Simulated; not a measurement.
# SnS: short molecular dynamics of a 8-atom cell, part 2 of 2

How do the atoms of SnS (Cmcm) move when started on their sites? Runs: r2SCAN, 30 steps of 2 fs at constant energy, with velocities drawn for 1000 K; r2SCAN, 30 steps of 1.5 fs at constant energy, with velocities drawn for 800 K. The cell is a 1×1×2 supercell of the structure relaxed with r2SCAN+rVV10.

Plane waves. Earlier steps stand in the parts before.

### Step 5. Run 2: r2SCAN

The COD cell was measured well above room temperature, so it is larger than a cold one.

input.yaml

```yaml
crystal:
  lattice:
    - [2.0303195424, -5.7895544543, 0.0]
    - [2.0303195424, 5.7895544543, 0.0]
    - [0.0, 0.0, 8.1294164703]
  atoms:
    - { symbol: Sn, position: [0.874746023, 0.125253977, 0.125] }
    - { symbol: Sn, position: [0.125253977, 0.874746023, 0.375] }
    - { symbol: S, position: [0.6524406359, 0.3475593641, 0.125] }
    - { symbol: S, position: [0.3475593641, 0.6524406359, 0.375] }
    - { symbol: Sn, position: [0.874746023, 0.125253977, 0.625] }
    - { symbol: Sn, position: [0.125253977, 0.874746023, 0.875] }
    - { symbol: S, position: [0.6524406359, 0.3475593641, 0.625] }
    - { symbol: S, position: [0.3475593641, 0.6524406359, 0.875] }
kpoints:
  mp_grid: { grid: [4, 4, 2] }
hamiltonian:
  xc: r2scan
scf:
  occupations: { method: fermi_dirac, width: 0.069 }
md:
  ensemble: nve
  temperature: 800
  timestep: 1.5
  n_steps: 30
  initial_velocities: maxwell_boltzmann
  seed: 4629
```

On the command line:

```bash
$ dft run input.yaml --threads 4 --pin off --max-ram 3686MiB --backend cpu --events-out ev --progress --plain --runs-dir out
```

The log of the run, cut to the lines that bear on the results:

```text
Warning: md: disabling space-group detection — thermal motion breaks the input geometry's symmetry, so no spatial operation reduces the k-mesh or symmetrises the density; time reversal is kept, so that k and −k are solved as one point where they differ and the mesh holds both, and exact [...]
Warning: RAYON_NUM_THREADS=4 ignored (pool sized by the plan → 4); use --threads N
[...]
Pseudopotentials: kind: paw
Pseudopotential: Sn, paw, valence charge 14, recommended cutoff 500 eV (meta_gga), Sn.paw
Pseudopotential: S, paw, valence charge 6, recommended cutoff 500 eV (meta_gga), S.paw
Functional definition: r2SCAN
[...]
Crystal: 8 atoms, lattice volume = 191.117 Å³
Basis set: ecut = 500 eV, 4871 PW (Γ), exchange–correlation on 180×180×240 points (64 copies of the dense FFT grid, shifted against one another)
Bands: 48, of which v1, the nominal top of the filled ones, is band 40 counted from 1 (39 counted from 0)
Symmetry: 1 space group operations
k-points: 20 of 32 (time reversal used)
[...]
md step    30: t =    45.00 fs  T =   122.0 K  F+E_penalty+E_count = -27780.90593377 eV  E_kin = 0.110386 eV  conserved = -27780.79554794 eV  (6 SCF iters)
[...]
SCF iter   2: F=-27780.905934 eV  HF=-27780.905934 eV  |F-HF|=1.31e-9  |Δ(HF+E_count)|=   1.11e-9  Δρ=8.85e-7  dr2=1.44e-9  dr2_τ=4.27e-11  ethr=7.79e-12  ⟨swp⟩=4.1  Hψ=2962  notcnv=0
[...]
SCF converged after 2 iterations
Free energy (F): -27780.905934 eV
[...]
E sigma→0 (E₀):  -27780.905474 eV
Entropy (-TS):   -0.000920 eV (-0.115 meV/atom)
Fermi energy:    8.787691 eV
[...]
--- Forces (eV/Å), atoms counted from 1 ---
  atom   1  Sn     0.15368892    -0.19935949    -0.71195417
  atom   2  Sn    -0.27130746     0.67799259    -0.22946745
  atom   3  S     -0.78818688     0.18883428     1.01233929
  atom   4  S     -1.08739159    -0.63438824    -0.07713783
  atom   5  Sn    -0.01459058    -0.03085391     0.72711146
  atom   6  Sn     0.29049819     0.24659312     0.03111178
  atom   7  S      1.37477027    -0.13789880     0.01549465
  atom   8  S      0.34250453    -0.11091850    -0.76746605
[...]
--- MD trajectory: 30 steps, t = 0.0 → 45.0 fs ---
  final state: T = 122.0 K   F+E_penalty+E_count = -27780.90593377 eV   E_kin = 0.110386 eV
  conserved energy: peak-to-peak 5.030e-4 eV (6.288e-5 eV/atom) over 45.0 fs
```

Wall time 5.3 min (4 threads of Arm Neoverse N1, shared host); peak memory 1.1 GiB.

### Step 6. The trajectory

The trajectory, every 3 steps (energies from step 0); msd is the mean square displacement from the start, the centre of mass held:

```tsv
time (fs)	T (K)	potential energy change (meV/atom)	total energy change (meV/atom)	msd S (Å²)	msd Sn (Å²)
0.0	800	0.0	0.00	0.000	0.000
4.5	782	2.1	0.00	0.002	0.000
9.0	725	8.5	0.00	0.007	0.000
13.5	635	18.6	0.01	0.015	0.001
18.0	523	31.4	0.02	0.026	0.001
22.5	401	45.1	0.03	0.037	0.002
27.0	285	58.3	0.05	0.047	0.003
31.5	189	69.1	0.06	0.056	0.004
36.0	126	76.3	0.06	0.063	0.005
40.5	103	78.9	0.06	0.066	0.006
45.0	122	76.7	0.06	0.066	0.007
```

time (fs), T (K) and a bar:
```
      0.0        800 ##############################
      1.5        798 ##############################
      4.5        782 #############################
      6.0        767 #############################
      7.5        748 ############################
     10.5        698 ##########################
     12.0        668 ########################
     13.5        635 #######################
     15.0        600 #####################
     18.0        523 ##################
     19.5        483 ################
     21.0        442 ###############
     24.0        361 ###########
     25.5        322 #########
     27.0        285 ########
     30.0        218 #####
     31.5        189 ####
     33.0        164 ###
     34.5        143 ##
     37.5        114 
     39.0        106 
     40.5        103 
     43.5        111 
     45.0        122 #
```

### Step 7. Frames from the trajectory

Extended XYZ, with forces in eV/Å:

```xyz
8
Lattice="2.030 -5.790 0.000 2.030 5.790 0.000 0.000 0.000 8.129" Properties=species:S:1:pos:R:3:forces:R:3 pbc="T T T" time_fs=6.0 T=767 dE=0.0300
Sn    2.031   -4.339    1.030    0.011   -0.009   -0.107
Sn    2.038    4.335    3.052   -0.004    0.133   -0.034
S     2.063   -1.777    0.965   -0.154    0.069    0.206
S     2.086    1.797    3.044   -0.208   -0.181    0.020
Sn    2.023   -4.332    5.071   -0.024    0.087    0.119
Sn    2.023    4.329    7.114    0.007    0.006    0.049
S     1.968   -1.751    5.075    0.296   -0.082   -0.054
S     2.026    1.761    7.145    0.077   -0.024   -0.199
8
Lattice="2.030 -5.790 0.000 2.030 5.790 0.000 0.000 0.000 8.129" Properties=species:S:1:pos:R:3:forces:R:3 pbc="T T T" time_fs=12.0 T=668 dE=0.1191
Sn    2.033   -4.340    1.044    0.029   -0.075   -0.222
Sn    2.045    4.330    3.055   -0.031    0.352   -0.068
S     2.093   -1.788    0.916   -0.313    0.148    0.409
S     2.140    1.828    3.039   -0.413   -0.404    0.021
Sn    2.016   -4.325    5.061   -0.041    0.104    0.243
Sn    2.016    4.319    7.115    0.029    0.077    0.084
S     1.910   -1.738    5.068    0.584   -0.128   -0.086
S     2.023    1.757    7.175    0.156   -0.074   -0.382
8
Lattice="2.030 -5.790 0.000 2.030 5.790 0.000 0.000 0.000 8.129" Properties=species:S:1:pos:R:3:forces:R:3 pbc="T T T" time_fs=16.5 T=562 dE=0.2153
Sn    2.033   -4.340    1.054    0.047   -0.120   -0.310
Sn    2.051    4.328    3.057   -0.065    0.517   -0.094
S     2.114   -1.795    0.882   -0.433    0.194    0.555
S     2.177    1.848    3.036   -0.557   -0.565    0.012
Sn    2.011   -4.320    5.055   -0.048    0.108    0.336
Sn    2.010    4.311    7.116    0.058    0.130    0.098
S     1.869   -1.729    5.062    0.784   -0.153   -0.094
S     2.021    1.754    7.195    0.213   -0.110   -0.502
8
Lattice="2.030 -5.790 0.000 2.030 5.790 0.000 0.000 0.000 8.129" Properties=species:S:1:pos:R:3:forces:R:3 pbc="T T T" time_fs=22.5 T=401 dE=0.3612
Sn    2.035   -4.341    1.067    0.074   -0.170   -0.426
Sn    2.058    4.325    3.059   -0.123    0.705   -0.131
S     2.137   -1.803    0.842   -0.585    0.235    0.734
S     2.221    1.869    3.031   -0.731   -0.741   -0.012
Sn    2.003   -4.312    5.046   -0.049    0.101    0.452
Sn    2.003    4.301    7.117    0.111    0.192    0.099
S     1.824   -1.719    5.054    1.020   -0.173   -0.085
S     2.021    1.748    7.216    0.282   -0.149   -0.631
8
Lattice="2.030 -5.790 0.000 2.030 5.790 0.000 0.000 0.000 8.129" Properties=species:S:1:pos:R:3:forces:R:3 pbc="T T T" time_fs=28.5 T=250 dE=0.4979
Sn    2.036   -4.342    1.078    0.103   -0.205   -0.532
Sn    2.065    4.325    3.061   -0.184    0.824   -0.169
S     2.154   -1.808    0.811   -0.714    0.250    0.882
S     2.258    1.882    3.027   -0.878   -0.842   -0.040
Sn    1.996   -4.304    5.040   -0.043    0.080    0.556
Sn    1.996    4.292    7.119    0.174    0.240    0.083
S     1.789   -1.710    5.045    1.207   -0.177   -0.058
S     2.025    1.741    7.231    0.335   -0.171   -0.722
8
Lattice="2.030 -5.790 0.000 2.030 5.790 0.000 0.000 0.000 8.129" Properties=species:S:1:pos:R:3:forces:R:3 pbc="T T T" time_fs=33.0 T=164 dE=0.5757
Sn    2.038   -4.343    1.086    0.122   -0.218   -0.601
Sn    2.070    4.327    3.063   -0.224    0.853   -0.195
S     2.162   -1.810    0.793   -0.783    0.246    0.963
S     2.279    1.886    3.023   -0.966   -0.853   -0.058
Sn    1.990   -4.298    5.036   -0.035    0.057    0.622
Sn    1.992    4.286    7.121    0.220    0.260    0.066
S     1.771   -1.705    5.037    1.306   -0.172   -0.033
S     2.029    1.734    7.237    0.360   -0.173   -0.764
8
Lattice="2.030 -5.790 0.000 2.030 5.790 0.000 0.000 0.000 8.129" Properties=species:S:1:pos:R:3:forces:R:3 pbc="T T T" time_fs=39.0 T=106 dE=0.6282
Sn    2.040   -4.345    1.094    0.143   -0.219   -0.673
Sn    2.075    4.331    3.064   -0.260    0.806   -0.221
S     2.165   -1.810    0.778   -0.821    0.225    1.021
S     2.298    1.883    3.018   -1.051   -0.783   -0.074
Sn    1.982   -4.290    5.032   -0.024    0.017    0.690
Sn    1.986    4.278    7.123    0.268    0.266    0.044
S     1.760   -1.699    5.027    1.378   -0.158   -0.003
S     2.039    1.723    7.237    0.367   -0.154   -0.784
8
Lattice="2.030 -5.790 0.000 2.030 5.790 0.000 0.000 0.000 8.129" Properties=species:S:1:pos:R:3:forces:R:3 pbc="T T T" time_fs=45.0 T=122 dE=0.6139
Sn    2.042   -4.348    1.100    0.154   -0.199   -0.712
Sn    2.080    4.338    3.065   -0.271    0.678   -0.229
S     2.160   -1.808    0.775   -0.788    0.189    1.012
S     2.306    1.872    3.012   -1.087   -0.634   -0.077
Sn    1.975   -4.281    5.030   -0.015   -0.031    0.727
Sn    1.981    4.271    7.125    0.290    0.247    0.031
S     1.764   -1.696    5.017    1.375   -0.138    0.015
S     2.053    1.711    7.230    0.343   -0.111   -0.767
```

### Step 8. What came out

What follows sums up all 2 parts.

| quantity | value |
| --- | --- |
| run 1: length | 30 steps of 2 fs |
| run 1: temperature, first and last step | 1000 and 479 K |
| run 1: temperature, second half | mean 493 K, from 463 to 592 K |
| run 1: potential energy, second half | +57 meV/atom from this run's first step |
| run 1: largest change of the total energy | 0.07 meV/atom |
| run 1: mean square displacement, second half | S 0.048, Sn 0.037 Å² |
| run 2: length | 30 steps of 1.5 fs |
| run 2: temperature, first and last step | 800 and 122 K |
| run 2: temperature, second half | mean 195 K, from 103 to 401 K |
| run 2: potential energy, second half | +68 meV/atom from this run's first step |
| run 2: largest change of the total energy | 0.06 meV/atom |
| run 2: mean square displacement, second half | S 0.057, Sn 0.004 Å² |

What this shows: Run 1: The temperature starts at 1000 K and averages 493 K in the second half, where it ranges from 463 to 592 K; a mean near half the start is what vibrations about a minimum give, since they share energy equally between motion and strain. The total energy strays from its start by at most 0.07 meV/atom, under 0.1 % of the mean kinetic energy, so a step of 2 fs is short enough over this time. The farthest move is 0.38 Å, against a mean nearest distance of 2.6 Å at the start: no atom has changed site so far. Run 2: The temperature starts at 800 K and averages 195 K in the second half, where it ranges from 103 to 401 K. The total energy strays from its start by at most 0.06 meV/atom, 0.1 % of the mean kinetic energy, which is good for a step of 1.5 fs. No atom gets farther than 0.30 Å from its start, with the drift of the whole removed, against a typical distance of 2.6 Å between sites at the start. 60 fs on 8 atoms is far too short and small for converged averages.
